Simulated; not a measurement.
Hf$_{2}$N: how the k-point mesh moves the results

Method: DFT PBE, scalar-relativistic, plane waves, PAW.

```xyz
6
Lattice="5.3694 0.0676 -0.0101 0.0676 5.3410 -0.0219 -0.0062 -0.0134 3.2797" Properties=species:S:1:pos:R:3 pbc="T T T"
Hf    1.6597    1.7058   -0.0025
Hf    3.8867    3.8124   -0.0449
Hf    4.2606    1.1614    1.5765
Hf    1.1553    4.2932    1.6266
N     0.0143    0.0266   -0.0571
N     2.7255    2.7113    1.6933
```

```json
{"plane-wave cutoff": "420 eV", "occupation rule": "Gaussian smearing, 0.1 eV", "spin treatment": "unpolarised"}
```

The atoms are held and the k-point mesh is swept. Energies are extrapolated to zero smearing and count from the reference run, 6×6×8. The cell was strained and its atoms displaced at random, so that forces don't vanish. The meshes are Γ-centred. Spin–orbit coupling is left out. Pressure is positive in compression.

Times are rough; the reference took 85 s on 1 thread of AMD EPYC 7R43 64-Core Processor (Zen 3), with other jobs on the host, peak memory 0.9 GiB.

(1) Tried: 1×1×1, 1×1×2, 2×2×4, 4×4×6, 6×6×8. From which k-point mesh on does the energy per atom stay within 100, 10 and 1 meV of the reference?

Results:

(1) 1×1×2 for 100 meV, 4×4×6 for 10 meV, none but the reference for 1 meV. The reference itself isn't shown to be converged. At 4×4×6, where the energy is within 10 meV, force components still miss by up to 0.108 eV/Å, where the largest force is 1.454 eV/Å.

```csv
mesh,ΔE (meV/atom),P (GPa),largest change of a force component (eV/Å),irreducible points,wall time (s)
1×1×1,659,9.59,2.458,1,0.9
1×1×2,26.3,2.51,1.124,2,0.97
2×2×4,-21.1,-0.24,0.325,12,4.2
4×4×6,-4.23,-0.07,0.108,52,23
6×6×8,0.00,-0.06,0.000,148,85
```